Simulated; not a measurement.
Equation of state of RbAu

```
Rb Au
1.0
     4.10459    0.00000    0.00000
     0.00000    4.10459    0.00000
     0.00000    0.00000    4.10459
Rb Au
1 1
Direct
  0.50000 0.50000 0.50000
  0.00000 0.00000 0.00000
```

The conventional cell has a = 4.105 Å, b = 4.105 Å, c = 4.105 Å, α = 90.00°, β = 90.00°, γ = 90.00°. Rb (atom 1) has 8 Au at 3.55 Å as nearest neighbours. Around Au (atom 2) lie 8 Rb at 3.55 Å.

The cell is the one relaxed in the Materials Project (mp-30373), not relaxed further here; entries there can be hypothetical.

No spin–orbit coupling, which matters for the heavy atoms here.

Methods: DFT, r2SCAN, all-electron LAPW, scalar-relativistic; DFT, r2SCAN, PAW with the program's default frozen-core files, scalar-relativistic.

For LAPW: a Γ-centred 7×7×7 k mesh, Fermi–Dirac smearing of 0.01 eV, basis error target 0.25 meV/atom, no spin polarisation. PAW takes a cutoff of 500 eV at this cell (files made with PBE, cores remade for this functional). The runs share mesh, smearing and spin set-up. Plane-wave (PAW) pressures include the program's estimate of the Pulay term.

The cell above is scaled evenly, with fractional coordinates and shape held.

```csv
V/V(cell),V (Å³/atom),"P, LAPW (GPa)","P, PAW (GPa)","gap on the k mesh, LAPW (eV)","free energy over the lowest listed, PAW (meV/atom)"
0.9600,33.193,0.60,0.60,1.34,2.1
0.9800,33.885,?,?,?,?
1.0000,34.576,-0.10,-0.10,1.37,0.0
1.0200,35.268,-0.39,-0.39,1.39,1.1
1.0400,35.960,-0.65,-0.65,1.40,3.3
```

Task: Fill in the row V/V(cell) = 0.9800.

Result: P, LAPW (GPa) = 0.23, P, PAW (GPa) = 0.23, gap on the k mesh, LAPW (eV) = 1.35, free energy over the lowest listed, PAW (meV/atom) = 0.3.

Task: What do Birch–Murnaghan fits to the pressures give?

Result: LAPW: V0 = 34.36 Å³/atom, B0 = 16 GPa, B0′ = 5.0; PAW: V0 = 34.37 Å³/atom, B0 = 16 GPa, B0′ = 5.0.

PAW's V0 lies 0.02 % from the all-electron value and its B0 0.1 %. Symmetry fixes shape and coordinates here, so this is the relaxed modulus.

Cost: 10 timed runs behind this (inputs of 2 atoms) took 5.3 to 24 s of wall time each (median 12 s), on one thread (processor not recorded). The program was a development build.
